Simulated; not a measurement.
**Calculated gradients around a point defect for TiO2 with an O vacancy**

Defect: an O vacancy, cell charge +2, 35 atoms; a supercell of TiO2 (rutile type, P4_2/mnm) built from a structure deposited in the COD, with the ions relaxed around the defect (PBE).

```
Ti O
1.0
     4.59400    4.59400    0.00000
    -4.59400    4.59400    0.00000
     0.00000    0.00000    8.87700
Ti O
12 23
Direct
  0.95351 0.00000 0.00000
  0.01471 0.00000 0.33312
  0.01471 0.00000 0.66688
  0.50273 0.50000 0.00000
  0.48868 0.50000 0.33347
  0.48868 0.50000 0.66653
  0.52622 0.00000 0.18853
  0.49079 0.00000 0.50000
  0.52622 0.00000 0.81147
  0.00329 0.50000 0.16564
  0.98235 0.50000 0.50000
  0.00329 0.50000 0.83436
  0.31178 0.00000 0.33095
  0.31178 0.00000 0.66905
  0.80145 0.50000 0.00000
  0.80132 0.50000 0.33134
  0.80132 0.50000 0.66866
  0.49387 0.29727 0.16434
  0.49665 0.30295 0.50000
  0.49387 0.29727 0.83566
  0.00712 0.80908 0.16102
  0.00746 0.80641 0.50000
  0.00712 0.80908 0.83898
  0.67020 0.00000 0.00000
  0.70387 0.00000 0.34052
  0.70387 0.00000 0.65948
  0.19405 0.50000 0.00000
  0.19350 0.50000 0.33271
  0.19350 0.50000 0.66729
  0.49387 0.70273 0.16434
  0.49665 0.69705 0.50000
  0.49387 0.70273 0.83566
  0.00712 0.19092 0.16102
  0.00746 0.19359 0.50000
  0.00712 0.19092 0.83898
```

Atoms are numbered from 1 in the order listed; like atoms form one site, named after its first atom.

The vacancy sits at fractional position (0.3060, 0.0000, 0.0000).

Computed with an electronic-structure code: DFT, PBE, plane waves and PAW (field gradients read without the response of the frozen cores, which leaves them typically 4 to 6 % off), scalar-relativistic, 420 eV cutoff, Γ-centred 4×4×3 k-points, Fermi–Dirac smearing 0.01 eV, cell charge +2.

Conventions: |V_zz| ≥ |V_yy| ≥ |V_xx|, η = (V_xx − V_yy)/V_zz, C_Q = eQV_zz/h.

Moments used: Q(47Ti) = 302.0 mb; Q(17O) = -25.58 mb.

Problem. What gradients do the nuclei at and around the defect feel?

Solution. The run is not spin-polarised.

```tsv
site	atoms alike	distance (Å)	V_zz (10²¹ V/m²)	η	C_Q (MHz)
Ti7	2	2.20	8.93	0.23	65.2
Ti1	1	2.29	8.35	0.34	60.9
O24	1	2.37	-4.13	0.95	2.55
O18	4	2.71	-3.00	0.92	1.86
O21	4	2.71	-1.83	0.99	1.13
O13	2	2.94	-3.09	0.83	1.91
O16	2	5.44	2.17	0.48	-1.34
Ti11	1	5.89	-3.15	0.29	-23.0
```

The nearest sites are listed, then the nearest (where missing) and the farthest of each element: 8 of 19 sites, with |V_zz| up to 3.53 on the others.

In the pure host the sites of O and Ti aren't cubic and carry a gradient already, which isn't given here, so their values aren't the defect's effect alone.

The defect repeats with the cell of 35 atoms, so it feels its images. O16 and Ti11 lie about as near to a second image as to the first, so V_zz and η there (zeros too) aren't those beside a lone defect. A uniform background compensates the cell's charge. The cell keeps the host's lattice, and with the defect in it the PBE pressure is 9 GPa (in a charged cell this depends on the convention for the mean potential). Where η is near 1 the sign of V_zz means little.

Cost: the run behind this (35 atoms in its input) needed 98 s on 4 threads of AMD EPYC 9R45 (Zen 5), with a peak memory of 2.4 GiB. Launch command: `dft run input.yaml --threads 4 --pin off --max-ram 8192MiB --backend cpu --events-out ev --progress --plain --runs-dir out`. The machine was shared, and the program was a development build.
